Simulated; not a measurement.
**What moves the pressure of LiBi?**

```xyz
2
Lattice="3.3206 0.0000 0.0000 0.0000 3.3206 0.0000 0.0000 0.0000 4.3198" Properties=species:S:1:pos:R:3 pbc="T T T"
Li    1.6603    1.6603    2.1599
Bi    0.0000    0.0000    0.0000
```

Atom numbers follow the list: Li1, Bi2.

The cell is the one relaxed in the Materials Project (mp-22902), not relaxed further here; entries there can be hypothetical.

The calculation used DFT, r2SCAN, all-electron LAPW, scalar-relativistic.

Settings: a Γ-centred 10×10×8 k mesh, Fermi–Dirac smearing of 0.03 eV, basis error target 0.5 meV/atom, no spin polarisation.

Spin–orbit coupling is off unless a change turns it on.

In this reference run the pressure is 0.2 GPa (positive in compression). Each change below is made alone, on the same k mesh, with fractional coordinates held unless an atom is moved; x, y and z are the Cartesian axes.

(1) Order the changes by the shift of the pressure, most negative first.
A. volume scaled by 0.97
B. functional pbe
C. volume scaled by 1.03
D. no relativity
E. functional lda
F. atom 2 (Bi) moved by (0.0462, 0.0462, 0.0462) Å

Answers

(1) E (-2.3 GPa), C (-1.1 GPa), F (0.0 GPa), B (+0.6 GPa), A (+1.3 GPa), D (+2.1 GPa).

Cost: 7 timed runs behind this (inputs of 2 atoms) took 13 to 59 s of wall time each (median 30 s), on one thread (processor not recorded). The program was a development build.
